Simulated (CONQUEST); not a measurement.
# SrTl (Pm-3m) in CONQUEST: settings compared

Aim: see how the results for SrTl move with the level of theory and the settings. Levels: LDA, AM05, BP86, LDA-VWN. Tasks: density of states, band structure.

All numbers are computed with CONQUEST 1.3; they aren't measurements. Logs are shortened: lines on timing, memory, paths and dates and some standing lists are left out, and cuts for length are marked.

## (1) The crystal as given

It takes space group Pm-3m (No. 221, cubic). Conventional cell: a = 4.032 Å, b = 4.032 Å, c = 4.032 Å, α = 90.00°, β = 90.00°, γ = 90.00°. Tl (site symmetry m-3m) has 8 Sr at 3.49 Å as nearest neighbours. Sr (site symmetry m-3m) has 8 Tl at 3.49 Å as nearest neighbours.

## (2) Density of states, LDA (atoms moved at random, drawn with an rms of 0.02 Å)

Input file Conquest_input:

```
IO.Title SrTl
IO.Coordinates coords.dat
IO.FractionalAtomicCoords F
IO.Iprint 2
IO.Iprint_init 1
General.NumberOfSpecies 2
General.PseudopotentialType hamann
AtomMove.TypeOfRun static
AtomMove.FullStress T
Grid.GridCutoff 120
DM.SolutionMethod diagon
Diag.MPMesh T
Diag.GammaCentred T
Diag.MPMeshX 6
Diag.MPMeshY 6
Diag.MPMeshZ 6
Diag.kT 0.00367493
minE.SCTolerance 1e-6
Diag.SmearingType 1
Diag.MPOrder 1
SC.MaxIters 100
IO.AtomChargeOutput T
IO.writeDOS T
IO.write_proj_DOS T
IO.DumpChargeDensity T
IO.DumpTotPot T
%block ChemicalSpeciesLabel
1 204.380 Tl
2 87.620 Sr
%endblock
```

Input file coords.dat:

```
    7.6193757345     0.0000000000     0.0000000000
    0.0000000000     7.6193757345     0.0000000000
    0.0000000000     0.0000000000     7.6193757345
2
  3.8140004339   3.7994169488   3.7907613379 1 T T T
  0.0076650920   0.0176769517   7.5846770974 2 T T T
```

Input file Conquest_input (lines added for PostProcessCQ):

```
Process.Job pdos
Process.min_DOS_E -0.9870
Process.max_DOS_E 0.3130
Process.sigma_DOS 0.003
Process.n_DOS 501
Process.pDOS_l_resolved T
```

Potentials or basis: PseudoDojo NC LDA, DZP, grid cutoff 120 Ha.

Command:

```
Conquest
PostProcessCQ   # after the lines are added to Conquest_input
```

Output:

```text
Simulation cell dimensions:     7.6194 a0 x     7.6194 a0 x     7.6194 a0

      Atomic coordinates (a0)
         Atom         X         Y         Z  Species
            1    3.8140    3.7994    3.7908        1
            2    0.0077    0.0177    7.5847        2

         Monkhorst-Pack mesh:   6 x   6 x   6 gamma-centred
        This calculation includes non-local pseudopotentials,
         with a maximum core radius of     10.09830799

    Job title: SrTl
    Job to be run: static calculation

    Ground state search:
      Support functions represented with PAO basis
      1:1 PAO to SF mapping
      Non-spin-polarised electrons
      Solving for the K matrix using diagonalisation
      Using order  1 Methfessel-Paxton smearing

    Integration grid size:     40 x   40 x   40

    Integration grid spacing:  0.190 a0 x 0.190 a0 x 0.190 a0

    Number of species:  2
    --------------------------------------------------------
    |   #  mass (au)  Charge (e)  SF Rad (a0)  NSF  Label  |
    --------------------------------------------------------
    |   1    204.380      13.000        8.572   18  Tl     |
    |   2     87.620      10.000       10.477   14  Sr     |
    --------------------------------------------------------
          SCF tolerance:                 0.00000100
          SCF iterations:               100

    LibXC version:  6. 2. 2
    Using the LDA functional Slater exchange
    Using the LDA functional Perdew & Wang

           radial cut-off to be used is taken to be max PAO cut-off radius for this species:    8.200697

           greatest ang. mom. for making density from PAOs:  2

           radial cut-off to be used is taken to be max PAO cut-off radius for this species:   10.098308

           greatest ang. mom. for making density from PAOs:  2
    Minimum blocs/proc is     1000. Maximum blocs/proc is     1000
    set_atom_dens: In set_atomic_density, electrons :      23.000000000000
 matrix_size & matrix_size_padH =           32          32

    Screened ion int: energy:     -69.066803726870 Ha

    new_SC_potl: Starting.  Tolerance:  0.10000E-05

    PulayMixSC: Starting Pulay mixing, A_up =  0.500 A_dn =  0.500
    PulayMixSC: Spin non-polarised calculation.
          Harris-Foulkes Energy            :       -94.975691442756755 Ha
          GroundState Energy (kT --> 0)    :       -94.975732238702207 Ha
          Free Energy (E-TS)               :       -94.975752636674926 Ha
          DFT Total Energy                 :       -94.960386672072161 Ha
          Total number of electrons        :        23.000000000000178
    PulayMixSC: Pulay iteration     1 residual:              0.25052E-02
          Harris-Foulkes Energy            :       -94.967784020277506 Ha
          GroundState Energy (kT --> 0)    :       -94.967808969470937 Ha
          Free Energy (E-TS)               :       -94.967821444067653 Ha
          DFT Total Energy                 :       -94.967499174596995 Ha
          Total number of electrons        :        23.000036508285469
    PulayMixSC: Pulay iteration     2 residual:              0.47971E-03
          Harris-Foulkes Energy            :       -94.967602703060962 Ha
          GroundState Energy (kT --> 0)    :       -94.967629929741022 Ha
          Free Energy (E-TS)               :       -94.967643543081067 Ha
          DFT Total Energy                 :       -94.967600024846803 Ha
          Total number of electrons        :        23.000054343775513
    PulayMixSC: Pulay iteration     3 residual:              0.17771E-03
          Harris-Foulkes Energy            :       -94.967602218814562 Ha
          GroundState Energy (kT --> 0)    :       -94.967630113525288 Ha
          Free Energy (E-TS)               :       -94.967644060880659 Ha
          DFT Total Energy                 :       -94.967601776444823 Ha
          Total number of electrons        :        23.000066276355021
    PulayMixSC: Pulay iteration     4 residual:              0.42168E-04
          Harris-Foulkes Energy            :       -94.967602205749131 Ha
          GroundState Energy (kT --> 0)    :       -94.967629986940011 Ha
          Free Energy (E-TS)               :       -94.967643877535437 Ha
          DFT Total Energy                 :       -94.967602195753756 Ha
          Total number of electrons        :        23.000069798222356
    PulayMixSC: Pulay iteration     5 residual:              0.29869E-05
          Harris-Foulkes Energy            :       -94.967601895813601 Ha
          GroundState Energy (kT --> 0)    :       -94.967629674878353 Ha
          Free Energy (E-TS)               :       -94.967643564410736 Ha
          DFT Total Energy                 :       -94.967601895068981 Ha
          Total number of electrons        :        23.000069765056221
    PulayMixSC: Pulay iteration     6 residual:              0.45744E-06
    PulayMixSC: Reached SCF tolerance of  0.45744E-06 after      6 iterations
      | Number of electrons      =        23.000070
      |* band energy as 2Tr[K.H] =       -15.696695684976543 Ha
      |  screened ion-ion energy =       -69.066803726870361 Ha
      |  Ha correction           =         0.516530046673358 Ha
      |  XC correction           =       -10.720636186817774 Ha
      | GS Energy with kT -> 0   =       -94.967629674878353 Ha
      | Free Energy as E-TS      =       -94.967643564410736 Ha
      |* Harris-Foulkes energy   =       -94.967601895813601 Ha
      |* DFT total energy        =       -94.967601895068981 Ha
      |  estimated accuracy      =        -0.000000000744620 Ha
    get_E_and_F: Change in energy during last step of electronic optimisation:  0.30994E-06

    BIBLIOGRAPHY: Please consider citing the following references in the conquest.bib file

    CONQUEST:         Bowler2002pt, Miyazaki2004, Nakata2020
    Basis:            Bowler2019
    DM:               Bowler:2006xr
    Pseudopotentials: Hamann2013, Bowler2019
    XC references from LibXC:
      P. A. M. Dirac.,  Math. Proc. Cambridge Philos. Soc. 26, 376 (1930)
```

Wall time 26 s (1 thread of Intel Xeon Platinum 8559C (Emerald Rapids), shared host); peak memory 0.52 GiB.

Results:

| Property | Result |
| --- | --- |
| Free energy | -2584.2012 eV |
| Band gap on the k mesh | none (metal or under the smearing width) |
| Mulliken charges | Tl -0.58; Sr +0.58 e |

States per cell in windows of 1 eV (zero at the Fermi level; states under -8 eV left out):
```tsv
from (eV)	total	Sr_d	Tl_p	Tl_s	Tl_d	Sr_p	Sr_s
-8.0	0.29	0.00	0.01	0.22	0.00	0.02	0.03
-7.0	1.37	0.13	0.08	1.10	0.02	0.07	0.03
-6.0	0.33	0.05	0.01	0.28	0.00	0.00	0.00
-5.0	0.01	0.00	0.00	0.01	0.00	0.00	0.00
-4.0	0.03	0.01	0.02	0.00	0.00	0.00	0.00
-3.0	0.26	0.05	0.18	0.00	0.00	0.02	0.01
-2.0	1.47	0.36	0.86	0.02	0.04	0.14	0.05
-1.0	1.22	0.35	0.67	0.01	0.02	0.14	0.02
0.0	1.23	0.53	0.52	0.02	0.05	0.07	0.04
1.0	2.35	1.35	0.67	0.01	0.11	0.13	0.07
2.0	1.43	0.88	0.34	0.00	0.08	0.07	0.05
3.0	1.95	1.42	0.07	0.01	0.23	0.20	0.03
4.0	1.94	1.44	0.11	0.01	0.18	0.10	0.13
5.0	1.45	1.04	0.28	0.00	0.07	0.03	0.05
6.0	1.90	1.03	0.34	0.02	0.13	0.06	0.36
7.0	1.97	0.69	0.66	0.02	0.23	0.13	0.27
```

Caveat: Mulliken charges move with the basis; the basis of atomic orbitals isn't converged, which shifts pressures, moduli and gaps.

## (3) Band structure, AM05 (volume scaled by 1.25)

Input file Conquest_input:

```
IO.Title SrTl
IO.Coordinates coords.dat
IO.FractionalAtomicCoords T
IO.Iprint 2
IO.Iprint_init 1
General.NumberOfSpecies 2
General.PseudopotentialType hamann
General.FunctionalType -120135
General.DifferentFunctional T
AtomMove.TypeOfRun static
AtomMove.FullStress T
Grid.GridCutoff 120
DM.SolutionMethod diagon
Diag.MPMesh F
Diag.kT 0.00183747
minE.SCTolerance 1e-6
SC.MaxIters 100
minE.SelfConsistent F
General.LoadRho T
Diag.KspaceLines T
Diag.NumKptLines 6
Diag.NumKpts 6
IO.writeDOS T
%block ChemicalSpeciesLabel
1 204.380 Tl
2 87.620 Sr
%endblock
%block Diag.KpointLines
0.000000 0.000000 0.000000
0.000000 0.500000 0.000000
0.000000 0.500000 0.000000
0.500000 0.500000 0.000000
0.500000 0.500000 0.000000
0.000000 0.000000 0.000000
0.000000 0.000000 0.000000
0.500000 0.500000 0.500000
0.500000 0.500000 0.500000
0.000000 0.500000 0.000000
0.500000 0.500000 0.000000
0.500000 0.500000 0.500000
%endblock
```

Input file coords.dat:

```
    8.2077236992     0.0000000000     0.0000000000
    0.0000000000     8.2077236992     0.0000000000
    0.0000000000     0.0000000000     8.2077236992
2
  0.5000000000   0.5000000000   0.5000000000 1 T T T
  0.0000000000   0.0000000000   0.0000000000 2 T T T
```

Input file Conquest_input (of the self-consistent run):

```
IO.Title SrTl
IO.Coordinates coords.dat
IO.FractionalAtomicCoords T
IO.Iprint 2
IO.Iprint_init 1
General.NumberOfSpecies 2
General.PseudopotentialType hamann
General.FunctionalType -120135
General.DifferentFunctional T
AtomMove.TypeOfRun static
AtomMove.FullStress T
Grid.GridCutoff 120
DM.SolutionMethod diagon
Diag.MPMesh T
Diag.GammaCentred T
Diag.MPMeshX 4
Diag.MPMeshY 4
Diag.MPMeshZ 4
Diag.kT 0.00183747
minE.SCTolerance 1e-6
SC.MaxIters 100
IO.AtomChargeOutput T
IO.DumpChargeDensity T
IO.DumpTotPot T
%block ChemicalSpeciesLabel
1 204.380 Tl
2 87.620 Sr
%endblock
```

Potentials or basis: PseudoDojo NC PBE, DZ, grid cutoff 120 Ha.

Command:

```
Conquest   # self-consistent run
Conquest   # the run along the path, in the same folder
```

Output:

```text
Simulation cell dimensions:     8.2077 a0 x     8.2077 a0 x     8.2077 a0

      Atomic coordinates (a0)
         Atom         X         Y         Z  Species
            1    4.1039    4.1039    4.1039        1
            2    0.0000    0.0000    0.0000        2

WARNING: matrix size is a prime number      19

WARNING: prime: set block_size_c = block_size_r = 1

    Using
        This calculation includes non-local pseudopotentials,
         with a maximum core radius of     10.09830799

    Job title: SrTl
    Job to be run: static calculation

    Ground state search:
      Support functions represented with PAO basis
      1:1 PAO to SF mapping
      Non-spin-polarised electrons
      Solving for the K matrix using diagonalisation
      Using Fermi-Dirac smearing

    Integration grid size:     48 x   48 x   48

    Integration grid spacing:  0.171 a0 x 0.171 a0 x 0.171 a0

    Number of species:  2
    --------------------------------------------------------
    |   #  mass (au)  Charge (e)  SF Rad (a0)  NSF  Label  |
    --------------------------------------------------------
    |   1    204.380      13.000        8.721   13  Tl     |
    |   2     87.620      10.000       10.431    6  Sr     |
    --------------------------------------------------------

    LibXC version:  6. 2. 2
    Using the GGA functional Armiento & Mattsson 05
    Using the GGA functional Armiento & Mattsson 05

           radial cut-off to be used is taken to be max PAO cut-off radius for this species:    8.398695

           greatest ang. mom. for making density from PAOs:  2

           radial cut-off to be used is taken to be max PAO cut-off radius for this species:   10.098308

           greatest ang. mom. for making density from PAOs:  1
    Minimum blocs/proc is     1728. Maximum blocs/proc is     1728
    set_atom_dens: In set_atomic_density, electrons :      23.000000000000
 matrix_size & matrix_size_padH =           19          19

    Screened ion int: energy:     -69.282390653090 Ha

          Harris-Foulkes Energy            :       -94.648300060001361 Ha
          GroundState Energy (E-(1/2)TS)   :       -94.648354564197376 Ha
          Free Energy (E-TS)               :       -94.648409068393377 Ha
          DFT Total Energy                 :       -94.704364425104217 Ha
          Total number of electrons        :        23.000058846946580
      | Number of electrons      =        23.000059
      |* band energy as 2Tr[K.H] =       -14.821927429477633 Ha
      |  screened ion-ion energy =       -69.282390653090289 Ha
      |  Ha correction           =         0.224579878224789 Ha
      |  XC correction           =       -10.768561855658220 Ha
      | GS Energy as E-(1/2)TS   =       -94.648354564197376 Ha
      | Free Energy as E-TS      =       -94.648409068393377 Ha
      |* Harris-Foulkes energy   =       -94.648300060001361 Ha
      |* DFT total energy        =       -94.704364425104217 Ha
      |  estimated accuracy      =         0.056064365102856 Ha
    get_E_and_F: Change in energy during last step of electronic optimisation:  0.00000E+00

    BIBLIOGRAPHY: Please consider citing the following references in the conquest.bib file

    CONQUEST:         Bowler2002pt, Miyazaki2004, Nakata2020
    Basis:            Bowler2019
    DM:               Bowler:2006xr
    Pseudopotentials: Hamann2013, Bowler2019
    XC references from LibXC:
      R. Armiento and A. E. Mattsson.,  Phys. Rev. B 72, 085108 (2005)
      R. Armiento and A. E. Mattsson.,  Phys. Rev. B 72, 085108 (2005)

    Warnings written to file Conquest_warnings; please check
```

Run time: 3.3 s. Hardware: 1 thread of Intel Xeon Platinum 8559C (Emerald Rapids), shared host; peak memory 0.3 GiB.

Results:

```
Band gap along the path : none (metal or under the smearing width)
```

Levels at the corners of the path, in eV from the Fermi level:
| point | band 7 | band 8 | band 9 | band 10 | band 11 | band 12 | band 13 | band 14 |
| --- | --- | --- | --- | --- | --- | --- | --- | --- |
| Γ | -10.62 | -10.60 | -10.60 | -7.51 | 2.03 | 2.03 | 2.03 | 2.06 |
| X | -10.62 | -10.60 | -10.59 | -6.31 | -3.14 | 2.47 | 2.47 | 7.36 |
| M | -10.62 | -10.61 | -10.55 | -5.75 | -1.29 | -1.29 | 0.72 | 3.88 |
| Γ | -10.62 | -10.60 | -10.60 | -7.51 | 2.03 | 2.03 | 2.03 | 2.06 |
| R | -10.62 | -10.55 | -10.55 | -5.00 | -0.80 | -0.80 | -0.80 | 4.52 |
| X | -10.62 | -10.60 | -10.59 | -6.31 | -3.14 | 2.47 | 2.47 | 7.36 |
| M | -10.62 | -10.61 | -10.55 | -5.75 | -1.29 | -1.29 | 0.72 | 3.88 |
| R | -10.62 | -10.55 | -10.55 | -5.00 | -0.80 | -0.80 | -0.80 | 4.52 |

Caveat: the k mesh is coarse (spacing up to 0.36 Å⁻¹), so the values aren't converged; the atomic basis is small; spin-orbit coupling is left out, which moves the levels of the heavy elements; the basis of atomic orbitals isn't converged, which shifts pressures, moduli and gaps.

[end of part 1 of 2]
